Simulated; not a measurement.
Set up this calculation, as the native input.

```
Task                : band structure
Functional          : LDA
Potentials or basis : all-electron LAPW, scalar-relativistic
Cutoff              : 253 eV (chosen from the basis error)
Basis error allowed : 0.002 eV/atom
k mesh              : 7 × 7 × 7
Occupations         : fermi-dirac, width 0.05 eV
Spin                : collinear spin, ferromagnetic start
Starting moments    : [0.0, 0.0, 0.0, 2.0] μB
```

Crystal: CoPd3.

```
Pd Co
1.0
     3.85037    0.00000    0.00000
     0.00000    3.85037    0.00000
     0.00000    0.00000    3.85037
Pd Co
3 1
Direct
  0.50000 0.50000 0.00000
  0.50000 0.00000 0.50000
  0.00000 0.50000 0.50000
  0.00000 0.00000 0.00000
```

The cell comes from a database or a generator and needn't be the stable form of this composition.

These files were run (other wordings do the same):

input.yaml

```yaml
crystal:
  lattice:
    - [3.85037485, 0.0, 0.0]
    - [0.0, 3.85037485, 0.0]
    - [0.0, 0.0, 3.85037485]
  atoms:
    - { symbol: Pd, position: [0.5, 0.5, 0.0] }
    - { symbol: Pd, position: [0.5, 0.0, 0.5] }
    - { symbol: Pd, position: [0.0, 0.5, 0.5] }
    - { symbol: Co, position: [0.0, 0.0, 0.0], spin: 2.0 }
kpoints:
  mp_grid: { grid: [7, 7, 7] }
  band_path:
    path:
      - [0.0, 0.0, 0.0]
      - [0.0, 0.5, 0.0]
      - [0.5, 0.5, 0.0]
      - [0.0, 0.0, 0.0]
      - [0.5, 0.5, 0.5]
      - [0.0, 0.5, 0.0]
    npoints: 8
scf:
  occupations: { method: fermi_dirac, width: 0.05 }
hamiltonian:
  xc: lda
  pseudopotentials: { kind: all_electron, lapw: { basis_error: 0.002 } }
magnetization:
  spin_polarized: true
output:
  forces: true
  stress: true
  eigenvalues: true
```

Potentials or basis: all-electron LAPW, scalar-relativistic.

Command:

```sh
$ dft run input.yaml --threads 4 --pin off --max-ram 12288MiB --backend cpu --events-out ev --progress --plain --runs-dir out
```

It gave:

```json
{
 "Pressure": "-13.4 GPa",
 "Band gap along the path": "none (metal or under the smearing width)",
 "Net moment": "2.97 μB per cell",
 "Absolute moment": "3.15 μB per cell",
 "Site moments": "Pd +0.33; Co +2.03 μB"
}
```

Wall time 20 s on 4 threads of Arm Neoverse V2, with other jobs on the host, peak memory 0.66 GiB.
